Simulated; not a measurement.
# Calculated ⁴³Ca NMR of the central transition for CaLaAl3O7

Cell: a Materials Project structure (computed, not necessarily an observed phase), atoms as given.

Space group P2_1 (No. 4); a = 5.2063, b = 7.8755, c = 7.8708 Å, β = 90.76°.

```
site  Wyckoff  site symmetry       x       y       z
  Ca       2a              1  0.9870  0.6653  0.0791
  La       2a              1  0.9866  0.3397  0.4047
 Al5       2a              1  0.5418  0.8566  0.8972
 Al7       2a              1  0.5389  0.1438  0.6104
 Al9       2a              1  0.5005  0.5005  0.7494
 O11       2a              1  0.3162  0.5045  0.2433
 O13       2a              1  0.2054  0.8550  0.8838
 O15       2a              1  0.2024  0.1372  0.6019
 O17       2a              1  0.3099  0.8408  0.3468
 O19       2a              1  0.3031  0.1643  0.1651
 O21       2a              1  0.6907  0.9052  0.0939
 O23       2a              1  0.6950  0.0870  0.4169
```

One atom of each set is listed.

Computed with an electronic-structure code: DFT, PBE, plane waves and PAW, scalar-relativistic, 420 eV cutoff, Γ-centred 5×3×3 k-points, Fermi–Dirac smearing 0.02 eV.

⁴³Ca has I = 7/2 and Q = -40.80 mb (Pyykkö 2018); at 28.2 T its Larmor frequency is ν₀ = 80.9 MHz. Only the quadrupole interaction is simulated: positions count from each site's isotropic chemical shift, and J coupling is left out, as are shift anisotropy and dipolar coupling, which fast spinning averages.

(1) Give C_Q, η, the quadrupolar product P_Q = |C_Q|(1 + η²/3)^½, the second-order isotropic shift and the breadth of the pattern (fast magic-angle spinning) for each Ca site.

## Answers

(1) 

```json
{"site": "Ca", "first shell": "8 O at 2.43–3.01 Å", "C_Q (MHz)": "2.97", "η": "0.30", "P_Q (MHz)": "3.01", "δ_QIS (ppm)": "-3.53", "breadth (kHz)": "0.656"}
```

δ_QIS = −(ν_Q²/30ν₀²)[I(I+1) − 3/4](1 + η²/3) × 10⁶ ppm with ν_Q = 3|C_Q|/[2I(2I−1)]; it falls as 1/B₀² in ppm, and the breadth as 1/B₀ in kHz.

Hardware: 1 thread of Intel Xeon Platinum 8375C CPU @ 2.90GHz (Ice Lake) (x86_64; 16 cores open to the job, memory cap 2.5 GiB, no GPU), a shared host with a load of 0.4 a core. Wall time 60 s, CPU time 60 s, peak memory 0.8 GiB.
